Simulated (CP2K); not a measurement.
Here is a CP2K 2026.2 calculation.

cu3n_scf.inp

```
&GLOBAL
  PROJECT cu3n_scf
  RUN_TYPE ENERGY_FORCE
  PRINT_LEVEL LOW
&END GLOBAL
&FORCE_EVAL
  METHOD QS
  STRESS_TENSOR ANALYTICAL
  &DFT
    BASIS_SET_FILE_NAME BASIS_MOLOPT_UZH
    POTENTIAL_FILE_NAME POTENTIAL_UZH
    &MGRID
      CUTOFF 450
      REL_CUTOFF 60
      NGRIDS 5
    &END MGRID
    &QS
      METHOD GPW
      EPS_DEFAULT 1.0E-10
    &END QS
    &KPOINTS
      SCHEME MONKHORST-PACK 7 7 7
      GAMMA_CENTERED T
      SYMMETRY T
      SYMMETRY_BACKEND SPGLIB
    &END KPOINTS
    &SCF
      SCF_GUESS ATOMIC
      EPS_SCF 1.0E-6
      MAX_SCF 100
      ADDED_MOS 23
      CHOLESKY OFF
      EPS_EIGVAL 1.0E-7
      &DIAGONALIZATION ON
        ALGORITHM STANDARD
      &END DIAGONALIZATION
      &MIXING ON
        METHOD BROYDEN_MIXING
        ALPHA 0.4
        BETA 1.5
        NBUFFER 8
      &END MIXING
      &SMEAR ON
        METHOD FERMI_DIRAC
        ELECTRONIC_TEMPERATURE [K] 580.226
      &END SMEAR
    &END SCF
    &XC
      &XC_FUNCTIONAL PBE
      &END XC_FUNCTIONAL
      &VDW_POTENTIAL
        POTENTIAL_TYPE NON_LOCAL
        &NON_LOCAL
          TYPE RVV10
          PARAMETERS 10.0 0.0093
          KERNEL_FILE_NAME rVV10_kernel_table.dat
          CUTOFF 300
        &END NON_LOCAL
      &END VDW_POTENTIAL
    &END XC
    &PRINT
      &KPOINTS ON
      &END KPOINTS
      &MULLIKEN ON
      &END MULLIKEN
      &MO ON
        ENERGIES T
        OCCUPATION_NUMBERS T
        &EACH
          QS_SCF 0
        &END EACH
        ADD_LAST NUMERIC
      &END MO
    &END PRINT
  &END DFT
  &SUBSYS
    &CELL
      A 3.8070000000 0.0000000000 0.0000000000
      B 0.0000000000 3.8070000000 0.0000000000
      C 0.0000000000 0.0000000000 3.8070000000
      PERIODIC XYZ
    &END CELL
    &COORD
      SCALED
      Cu  0.0000000000 0.0000000000 0.5000000000
      Cu  0.0000000000 0.5000000000 0.0000000000
      Cu  0.5000000000 0.0000000000 0.0000000000
      N   0.0000000000 0.0000000000 0.0000000000
    &END COORD
    &KIND Cu
      BASIS_SET TZVP-MOLOPT-PBE-GTH-q11
      POTENTIAL GTH-PBE-q11
    &END KIND
    &KIND N
      BASIS_SET TZVP-MOLOPT-PBE-GTH-q5
      POTENTIAL GTH-PBE-q5
    &END KIND
    &PRINT
      &ATOMIC_COORDINATES ON
      &END ATOMIC_COORDINATES
      &CELL ON
      &END CELL
    &END PRINT
  &END SUBSYS
  &PRINT
    &FORCES ON
    &END FORCES
    &STRESS_TENSOR ON
    &END STRESS_TENSOR
  &END PRINT
&END FORCE_EVAL
```

Potentials or basis: POTENTIAL_UZH Cu GTH-PBE-q11, N GTH-PBE-q5; TZVP-MOLOPT-PBE-GTH basis.

Run with:

```console
$ OMP_NUM_THREADS=1 cp2k.psmp -i cu3n_scf.inp -o cu3n_scf.out
```

Q: What does it give for the Mulliken charges?

A: Cu +0.40; N -1.20 e.

Q: Predict the band gap on the k mesh.

A: 0.98 eV, indirect (least direct gap 1.35 eV).

Q: What does it give for the pressure?

A: 2.3 GPa.

Caveat: an odd mesh through Γ misses points on the zone boundary, where band edges often lie; the basis of atomic orbitals isn't converged, which shifts pressures, moduli and gaps.

The CP2K run behind this (4 atoms in its input) took 2.1 min (wall time) on one thread of Arm Neoverse V2. The host was shared, so the time is rough.
